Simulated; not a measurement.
input.yaml

```yaml
crystal:
  lattice:
    - [0.0, 2.4991196901, 2.4991196901]
    - [2.4991196901, 0.0, 2.4991196901]
    - [2.4991196901, 2.4991196901, 0.0]
  atoms:
    - { symbol: Th, position: [0.0, 0.0, 0.0] }
hamiltonian:
  xc: blyp
  pseudopotentials:
    kind: paw
    paw:
      Th: "pseudopotentials/Th.paw"
basis:
  ecutwfc: 420
  fft_grid_basis: typed
kpoints:
  mp_grid: { grid: [18, 18, 18], shift: [0, 0, 0] }
magnetization:
  spin_polarized: false
scf:
  occupations: { method: fermi_dirac, width: 0.1 }
```

and its output:

```
Engine: dft, x86_64-unknown-linux-gnu
Pseudopotentials: kind: paw
Pseudopotential: Th, paw, valence charge 12, recommended cutoff 420 eV (normal) 
Functional definition: BLYP
  parameter beta = 0.0042
  parameter a = 0.04918
  parameter b = 0.132
  parameter c = 0.2533
  parameter d = 0.349
  exchange = b88_x(beta = beta)
  correlation = lyp_c(a = a, b = b, c = c, d = d)
Crystal: 1 atoms, lattice volume = 31.217 Å³
Basis set: ecut = 420 eV, 609 PW (Γ), exchange–correlation on 48×48×48 points (8 copies of the dense FFT grid, shifted against one another)
Bands: 10, of which v1, the nominal top of the filled ones, is band 6 counted from 1 (5 counted from 0)
Symmetry: 48 space group operations
Space group: Fm-3m (ITA 225), of the structure as read, at distance tolerance 3.1e-5 Å
k-points: 195 of 5832
Non-local potential: Th, projectors of the file, l = 0: 3, l = 1: 2, l = 2: 2, l = 3: 3
PAW form: soft (Blöchl's): semilocal exchange-correlation on the pseudo side does not see the compensation charge
PAW frozen core: Th, regenerated for the run's functional, and the local potential with it (the file was generated under x = pbe(κ = 0.804, μ = 0.2195149727645171), c = pbe(β = 0.06672455060314922))
PAW one-centre angular grid: Th, 590 points (default); XC on 64 Gauss nodes
Initial density: superposition of atomic densities (neutral atoms: chi_scale 0, normalization atom), corrected by the library's trained network
Initial wavefunctions: pseudopotential atomic-orbital guess
Functional: x = b88, c = lyp
SCF iter   1: F=—  HF=-13265.331267 eV  |F-HF|=—  |Δ(HF+E_count)|=         —  Δρ=8.16e-3  dr2=2.19e-2  ethr=1.77e-3  ⟨swp⟩=4.3  Hψ=9914  notcnv=0
SCF iter   2: F=—  HF=-13265.329169 eV  |F-HF|=—  |Δ(HF+E_count)|=   2.10e-3  Δρ=4.46e-3  dr2=6.39e-3  ethr=1.82e-4  ⟨swp⟩=2.5  Hψ=4320  notcnv=0
SCF iter   3: F=—  HF=-13265.329163 eV  |F-HF|=—  |Δ(HF+E_count)|=   6.25e-6  Δρ=5.03e-4  dr2=4.00e-5  ethr=5.33e-5  ⟨swp⟩=2.0  Hψ=3702  notcnv=0
SCF iter   4: F=—  HF=-13265.329230 eV  |F-HF|=—  |Δ(HF+E_count)|=   6.64e-5  Δρ=8.94e-5  dr2=1.84e-6  ethr=3.34e-7  ⟨swp⟩=2.0  Hψ=3133  notcnv=0
iter 5 did not close the SCF: its close was put off for the readings that it lacked (scf_convergence_deferred on its scf_iter line)
SCF iter   5: F=-13265.329231 eV  HF=-13265.329231 eV  |F-HF|=2.15e-8  |Δ(HF+E_count)|=   1.56e-6  Δρ=1.05e-5  dr2=4.28e-8  ethr=1.53e-8  ⟨swp⟩=2.2  Hψ=3119  notcnv=0
SCF iter   6: F=-13265.329231 eV  HF=-13265.329231 eV  |F-HF|=2.02e-10  |Δ(HF+E_count)|=   2.90e-9  Δρ=1.10e-6  dr2=2.40e-10  ethr=3.56e-10  ⟨swp⟩=1.0  Hψ=5879  notcnv=0
SCF 1 converged in 6 iterations: F = -13265.329231 eV  dr2 = 2.40e-10
SCF converged after 6 iterations
Free energy (F): -13265.329231 eV
Harris-Foulkes:  -13265.329231 eV  (|F-HF|=2.02e-10)
Internal energy: -13265.284858 eV  (E = F + TS)
E sigma→0 (E₀):  -13265.307045 eV
Entropy (-TS):   -0.044373 eV (-44.373 meV/atom)
Fermi energy:    16.788020 eV
--- Per-component energies (eV) ---
  E_band       = 12.740834
  E_kinetic    = 227.193489
  E_local      = -309.535452  (includes V_loc(G=0)·N_el)
  E_nonlocal   = 160.850099
  E_hartree    = 77.179206
  E_xc         = -384.153152
  E_vxc        = -172.248438  (∫ρ·V_xc dr)
  E_paw        = -12085.900142  (= ΣΔE_a)
  E_vpaw       = -47.877134  (= ΣTr[D̂ρ^β])
  E_aug_tail   = -0.000001  (compensation charges beyond the density's cutoff)
  E_ewald      = -951.028473
  E_core_change = 0.109569  (= ΣΔE_core)
  E_smearing   = -0.044373  (= −TS)
  E_closure    = 0.000000  (closes the sum)
  Σ components = -13265.329231   (vs F -13265.329231, Δ=0.00e0)
```

Run time: the run behind this took 0.99 s of wall time on 4 threads (processor not recorded). The program was a development build.
